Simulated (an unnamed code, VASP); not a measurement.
**Two plane-wave programs on MgTe**

File INCAR:

```
SYSTEM = MgTe
ALGO     = Fast           ! electronic algorithm
EDIFF    = 1E-6           ! SCF threshold, eV
ENCUT    = 520            ! plane-wave cutoff, eV
GGA      = RP             ! functional
ISIF     = 2              ! what is computed and relaxed
ISMEAR   = -1             ! smearing method
LASPH    = .True.         ! aspherical terms in the spheres
LCHARG   = .False.        ! write CHGCAR
LREAL    = .False.        ! projectors in reciprocal space
LWAVE    = .False.        ! write WAVECAR
NBANDS   = 16             ! bands
NELM     = 60             ! most SCF steps
PREC     = Accurate       ! precision mode
SIGMA    = 0.05           ! smearing width, eV
```

File KPOINTS:

```
k-points
0
Gamma
  7 7 4
  0 0 0
```

File POSCAR:

```
MgTe
1.0
    4.5200000000      0.0000000000      0.0000000000
   -2.2600000000      3.9144348251      0.0000000000
    0.0000000000      0.0000000000      7.3300000000
Te Mg
2 2
Direct
    0.6666666667      0.3333333333      0.8850000000
    0.3333333333      0.6666666667      0.3850000000
    0.6666666667      0.3333333333      0.5000000000
    0.3333333333      0.6666666667      0.0000000000
```

KPOINTS_OPT

```
path GMKGALHA,LM,KH
15
line-mode
reciprocal
 0.0000000000  0.0000000000  0.0000000000  G
 0.5000000000  0.0000000000  0.0000000000  M

 0.5000000000  0.0000000000  0.0000000000  M
 0.3333333333  0.3333333333  0.0000000000  K

 0.3333333333  0.3333333333  0.0000000000  K
 0.0000000000  0.0000000000  0.0000000000  G

 0.0000000000  0.0000000000  0.0000000000  G
 0.0000000000  0.0000000000  0.5000000000  A

 0.0000000000  0.0000000000  0.5000000000  A
 0.5000000000  0.0000000000  0.5000000000  L

 0.5000000000  0.0000000000  0.5000000000  L
 0.3333333333  0.3333333333  0.5000000000  H

 0.3333333333  0.3333333333  0.5000000000  H
 0.0000000000  0.0000000000  0.5000000000  A

 0.5000000000  0.0000000000  0.5000000000  L
 0.5000000000  0.0000000000  0.0000000000  M

 0.3333333333  0.3333333333  0.0000000000  K
 0.3333333333  0.3333333333  0.5000000000  H
```

Contents of input.yaml:

```yaml
crystal:
  lattice:
    - [4.52, 0.0, 0.0]
    - [-2.26, 3.9144348251, 0.0]
    - [0.0, 0.0, 7.33]
  atoms:
    - { symbol: Te, position: [0.6666666667, 0.3333333333, 0.885] }
    - { symbol: Te, position: [0.3333333333, 0.6666666667, 0.385] }
    - { symbol: Mg, position: [0.6666666667, 0.3333333333, 0.5] }
    - { symbol: Mg, position: [0.3333333333, 0.6666666667, 0.0] }
hamiltonian:
  xc: rpbe
  pseudopotentials: { kind: paw }
kpoints:
  mp_grid: { grid: [7, 7, 4] }
  band_path:
    path:
      - [[0.0, 0.0, 0.0], [0.5, 0.0, 0.0], [0.3333333333, 0.3333333333, 0.0], [0.0, 0.0, 0.0], [0.0, 0.0, 0.5], [0.5, 0.0, 0.5], [0.3333333333, 0.3333333333, 0.5], [0.0, 0.0, 0.5]]
      - [[0.5, 0.0, 0.5], [0.5, 0.0, 0.0]]
      - [[0.3333333333, 0.3333333333, 0.0], [0.3333333333, 0.3333333333, 0.5]]
    npoints: 14
scf:
  occupations: { method: fermi_dirac, width: 0.05 }
  n_extra_bands: 10
output:
  forces: true
  stress: true
  eigenvalues: true
  fatbands: false
```

Alike in both runs: task band structure; functional RPBE; k mesh 7 × 7 × 4; occupations fermi-dirac, width 0.05 eV; no spin polarisation.

|  | VASP | unnamed code |
| --- | --- | --- |
| version | VASP 6.6.1 | unnamed code |
| potentials or method | VASP PAW PBE potentials, release 64 (Te, Mg) | unnamed-code PAW |
| plane-wave cutoff (eV) | 520 | 420 |
| valence electrons in the cell | 16 | 52 |

```csv
,VASP,unnamed code,unnamed code less VASP
gap on the k mesh at the Fermi level (eV),2.73,2.75,+0.016
least direct gap on the mesh (eV),2.73,2.75,+0.016
gap along the band path (eV),2.73,2.75,+0.017
pressure (GPa),3.6,3.7,+0.06
largest component of the traceless stress (GPa),0.98,0.98,+0.004
rms of the force components (eV/Å),0.138,0.137,-0.0007
```

Atom by atom the forces differ by 0.001 eV/Å (rms over components). The two sets of potentials don't hold the same shells in valence.

Caveats: spin-orbit coupling is left out, which moves the levels of the heavy elements; the PAW data sets were made with another functional, which shifts forces and pressure a little (VASP); the PAW data sets come from PBE, with cores solved anew for the run's functional, which leaves a small shift of forces and pressure (unnamed code). RPBE gaps usually lie below the measured ones, often by a third to a half.

How long it took:

|  | VASP | unnamed code |
| --- | --- | --- |
| wall time | not given | 23 s |
| run on | 1 core | 1 thread |
| processor | Intel Xeon Platinum 8488C (Sapphire Rapids) | Intel Xeon at 2.3 GHz |
| launch command | `mpirun -np 1 vasp_std > vasp.out` | `dft run input.yaml --threads 1 --pin off --max-ram 3584MiB --backend cpu --events-out ev --progress --plain --runs-dir out` |

Each run was timed once on a host shared with other jobs, which can slow it. A run may also have computed things that aren't shown. The unnamed code was a development build. These times show the scale of the cost.
